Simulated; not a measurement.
## SiS2 with Ta replacing Si — gradients around a point defect

Defect: Ta replacing Si, cell charge +1, 24 atoms; a supercell of SiS2 (space group I-42d) built from a structure deposited in the COD, with the ions relaxed around the defect (PBE).

```yaml
crystal:
  lattice:
    - [0.00000, 0.00000, 8.71800]
    - [5.42000, -5.42000, 0.00000]
    - [5.42000, 5.42000, -8.71800]
  atoms:
    - { symbol: Ta, position: [0.00000, 0.00000, 0.00000] }
    - { symbol: Si, position: [0.00468, 0.00000, 0.50000] }
    - { symbol: Si, position: [0.49532, 0.50000, 0.00000] }
    - { symbol: Si, position: [0.50000, 0.50000, 0.50000] }
    - { symbol: Si, position: [0.51650, 0.74424, 0.25838] }
    - { symbol: Si, position: [0.48611, 0.74162, 0.74424] }
    - { symbol: Si, position: [0.99764, 0.25838, 0.25576] }
    - { symbol: Si, position: [0.99975, 0.25576, 0.74162] }
    - { symbol: S, position: [0.39034, 0.98820, 0.25903] }
    - { symbol: S, position: [0.36999, 0.98825, 0.74260] }
    - { symbol: S, position: [0.85998, 0.49713, 0.24330] }
    - { symbol: S, position: [0.86562, 0.49005, 0.73936] }
    - { symbol: S, position: [0.38437, 0.74260, 0.01175] }
    - { symbol: S, position: [0.38369, 0.73936, 0.50995] }
    - { symbol: S, position: [0.88049, 0.25903, 0.01180] }
    - { symbol: S, position: [0.88619, 0.24330, 0.50287] }
    - { symbol: S, position: [0.88478, 0.01175, 0.25740] }
    - { symbol: S, position: [0.87227, 0.01180, 0.74097] }
    - { symbol: S, position: [0.38689, 0.50995, 0.26064] }
    - { symbol: S, position: [0.37337, 0.50287, 0.75670] }
    - { symbol: S, position: [0.36380, 0.26064, 0.49005] }
    - { symbol: S, position: [0.36086, 0.25740, 0.98825] }
    - { symbol: S, position: [0.88046, 0.75670, 0.49713] }
    - { symbol: S, position: [0.85690, 0.74097, 0.98820] }
```

Sites (sets of like atoms) are named by element and the number of their first atom in this list.

The defect sits at fractional position (0.0000, 0.0000, 0.0000).

Computed with an electronic-structure code: DFT, PBE, plane waves and PAW, scalar-relativistic, 420 eV cutoff, Γ-centred 3×3×3 k-points, Fermi–Dirac smearing 0.01 eV, cell charge +1.

C_Q = eQV_zz/h, which is 24.18 MHz for Q = 1 b and V_zz = 10²¹ V/m²; η = (V_xx − V_yy)/V_zz.

Moments used: Q(181Ta) = 3170 mb; Q(33S) = -69.40 mb. A dash for C_Q marks nuclei without such a moment.

The last gradient column comes from a run on the pure host: its own cell of 6 atoms at the same lattice, PBE, 9×9×9 k-points, ions relaxed with PBE. Small differences can come from the two k-meshes.

Question: What gradients do the nuclei at and around the defect feel?

Answer: The run is not spin-polarised.

```json
{"site": "Ta", "atoms alike": "1", "distance (Å)": "0.00", "to the next image (Å)": "7.67", "V_zz (10²¹ V/m²)": "13.03", "η": "0.00", "C_Q (MHz)": "999", "V_zz (η) in the pure host": "Si 0.72 (0.00)"}
{"site": "S9", "atoms alike": "4", "distance (Å)": "2.29", "to the next image (Å)": "5.79", "V_zz (10²¹ V/m²)": "9.29", "η": "0.21", "C_Q (MHz)": "-15.6", "V_zz (η) in the pure host": "-13.91 (0.79)"}
{"site": "Si5", "atoms alike": "4", "distance (Å)": "3.58", "to the next image (Å)": "6.42", "V_zz (10²¹ V/m²)": "1.76", "η": "0.54", "C_Q (MHz)": "–", "V_zz (η) in the pure host": "0.72 (0.00)"}
{"site": "S10", "atoms alike": "4", "distance (Å)": "3.80", "to the next image (Å)": "5.82", "V_zz (10²¹ V/m²)": "-13.98", "η": "0.74", "C_Q (MHz)": "23.5", "V_zz (η) in the pure host": "-13.91 (0.79)"}
{"site": "S12", "atoms alike": "4", "distance (Å)": "4.39", "to the next image (Å)": "4.53", "V_zz (10²¹ V/m²)": "-13.54", "η": "0.78", "C_Q (MHz)": "22.7", "V_zz (η) in the pure host": "-13.91 (0.79)"}
{"site": "S11", "atoms alike": "4", "distance (Å)": "5.40", "to the next image (Å)": "5.43", "V_zz (10²¹ V/m²)": "-13.61", "η": "0.77", "C_Q (MHz)": "22.8", "V_zz (η) in the pure host": "-13.91 (0.79)"}
{"site": "Si4", "atoms alike": "1", "distance (Å)": "5.42", "to the next image (Å)": "5.42", "V_zz (10²¹ V/m²)": "0.58", "η": "0.00", "C_Q (MHz)": "–", "V_zz (η) in the pure host": "0.72 (0.00)"}
{"site": "Si2", "atoms alike": "2", "distance (Å)": "5.77", "to the next image (Å)": "5.77", "V_zz (10²¹ V/m²)": "0.91", "η": "0.32", "C_Q (MHz)": "–", "V_zz (η) in the pure host": "0.72 (0.00)"}
```

Against the pure host, among the host's own atoms, the gradient tensor moves most on S9 at 2.29 Å, by 11.19 along its most changed direction (V_zz from -13.91 to 9.29, now along another axis); on Si2, the farthest listed (5.77 Å), it moves by 0.24. On S9 the largest value lies along another axis than in the host, so the two V_zz can't be compared directly.

The impurity has 4 S at 2.29 Å.

The defect repeats with the cell of 24 atoms, so it feels its images. S12, S11, Si4 and Si2 lie about as near to a second image as to the first, so V_zz and η there (zeros too) aren't those beside a lone defect. The relaxation keeps the site symmetry -4 of the start, so the impurity can't leave its site; a start off the site could end lower. A uniform background compensates the cell's charge. Without spin–orbit coupling the gradients at and beside Ta can be off by some per cent, at some sites by more. With these PAW files V_zz is typically within 2 to 3 % of all-electron values, but misses above 10 % occur on Ta.

The relaxation (4 steps) took 1.7 min of wall time (1.7 min of CPU time) and 0.87 GiB at its peak, on 1 thread of Arm Neoverse V2 (aarch64; 8 cores open to the job, memory cap 2.5 GiB, no GPU), a shared host with a load of 0.6 a core.
